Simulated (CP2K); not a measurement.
The system is CSO.

```xyz
3
Lattice="4.3083 0.0000 0.0000 -0.7286 4.2463 0.0000 -0.7286 -0.8642 4.1574" Properties=species:S:1:pos:R:3 pbc="T T T"
S     1.5425    1.8297    2.2492
O     2.8269    3.3533    4.1220
C     2.2744    2.6979    3.3164
```

The cell comes from a database or a generator and needn't be the stable form of this composition.

Program: CP2K 2026.2. Alike in all runs: task band structure; no spin polarisation; cell as given; k mesh 7 × 7 × 7. Hardware: 1 thread of Intel(R) Xeon(R) Platinum 8259CL CPU @ 2.50GHz (Skylake/Cascade Lake) (shared host).

Q: Order these runs on this cell by their wall time, lowest first.
A. level r2SCAN; potentials or basis POTENTIAL_UZH S GTH-SCAN-q6, O GTH-SCAN-q6, C GTH-SCAN-q4; TZVP-MOLOPT-SCAN-GTH basis; smearing fermi-dirac 0.05 eV; EPS_DEFAULT 1.0E-10; NGRIDS 5; points a segment of the path (NPOINTS) 6; bands added on the path 6; CUTOFF of the grids 850 Ry
B. level TB-mBJ; potentials or basis POTENTIAL_UZH S GTH-PBE-q6, O GTH-PBE-q6, C GTH-PBE-q4; TZVP-MOLOPT-PBE-GTH basis; smearing fermi-dirac 0.0259 eV; EPS_DEFAULT 1.0E-10; NGRIDS 4; points a segment of the path (NPOINTS) 6; bands added on the path 4; CUTOFF of the grids 850 Ry
C. level LDA; potentials or basis GTH_POTENTIALS S GTH-PADE-q6, O GTH-PADE-q6, C GTH-PADE-q4; TZVP-MOLOPT-PBE-GTH basis; smearing fermi-dirac 0.0259 eV; EPS_DEFAULT 1.0E-9; NGRIDS 4; points a segment of the path (NPOINTS) 10; bands added on the path 6; CUTOFF of the grids 600 Ry

A: C (18 s), A (44 s), B (120 s).

Caveats: this is a model potential without an energy functional, so only levels have meaning (some runs).
